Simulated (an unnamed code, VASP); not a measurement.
**Fe in VASP and in the unnamed code**

The input INCAR:

```
SYSTEM = Fe
ALGO     = Normal         ! electronic algorithm
EDIFF    = 1E-6           ! SCF threshold, eV
ENCUT    = 520            ! plane-wave cutoff, eV
GGA      = PE             ! functional
ISIF     = 2              ! what is computed and relaxed
ISMEAR   = -1             ! smearing method
LASPH    = .TRUE.         ! aspherical terms in the spheres
LCHARG   = .FALSE.        ! write CHGCAR
LREAL    = .FALSE.        ! projectors in reciprocal space
LWAVE    = .FALSE.        ! write WAVECAR
NBANDS   = 15             ! bands
NELM     = 60             ! most SCF steps
PREC     = Accurate       ! precision mode
SIGMA    = 0.08           ! smearing width, eV
```

Contents of KPOINTS:

```
k-points
0
G
  17 17 10
  0 0 0
```

The input POSCAR:

```
Fe
1.0
    2.4260165292      0.0000000000      0.0000000000
   -1.2130082646      2.1009919443      0.0000000000
    0.0000000000      0.0000000000      3.8290850949
Fe
2
Direct
    0.3333333333      0.6666666667      0.2500000000
    0.6666666667      0.3333333333      0.7500000000
```

Input for the unnamed code:

```yaml
crystal:
  lattice:
    - [2.4260165292, 0.0, 0.0]
    - [-1.2130082646, 2.1009919443, 0.0]
    - [0.0, 0.0, 3.8290850949]
  atoms:
    - { symbol: Fe, position: [0.3333333333, 0.6666666667, 0.25] }
    - { symbol: Fe, position: [0.6666666667, 0.3333333333, 0.75] }
kpoints:
  mp_grid: { grid: [17, 17, 10] }
  band_path:
    path:
      - [0.0, 0.0, 0.0]
      - [0.5, 0.0, 0.0]
      - [0.3333333333, 0.3333333333, 0.0]
      - [0.0, 0.0, 0.0]
      - [0.0, 0.0, 0.5]
      - [0.5, 0.0, 0.5]
      - [0.3333333333, 0.3333333333, 0.5]
      - [0.0, 0.0, 0.5]
      - [0.5, 0.0, 0.5]
    npoints: 5
scf:
  occupations: { method: fermi_dirac, width: 0.08 }
hamiltonian:
  xc: pbe
  pseudopotentials: { kind: all_electron, lapw: { basis_error: 0.00025 } }
output:
  forces: true
  stress: true
  eigenvalues: true
```

Change from the starting cell: volume scaled by 0.99.

Alike in both runs: task single point; functional PBE; k mesh 17 × 17 × 10; occupations fermi-dirac, width 0.08 eV; no spin polarisation.

```csv
,VASP,unnamed code
version,VASP 6.6.1,unnamed code
potentials or method,"VASP PAW PBE potentials, release 64 (Fe)","all-electron LAPW, scalar-relativistic"
plane-wave cutoff (eV),520,see its input
```

|  | VASP | unnamed code | unnamed code less VASP |
| --- | --- | --- | --- |
| pressure (GPa) | 13.6 | 14.3 | +0.70 |
| largest component of the traceless stress (GPa) | 0.86 | 0.99 | +0.127 |

The unnamed code ran all-electron here, so the differences hold the error of VASP's frozen core and of both bases.

Caveats: the run has no spin polarisation. Spin polarisation is off, so any magnetic state and its effect on volume and gap are missing.

Run times:

- unnamed code: 63 s of wall time on 1 thread of an Arm Neoverse V1, started by `dft run input.yaml --threads 1 --pin off --max-ram 3072MiB --backend cpu --events-out ev --progress --plain --runs-dir out`.

Each run was timed once on a shared host, so it is rough. A run may also have computed things that aren't shown. The unnamed code was a development build.
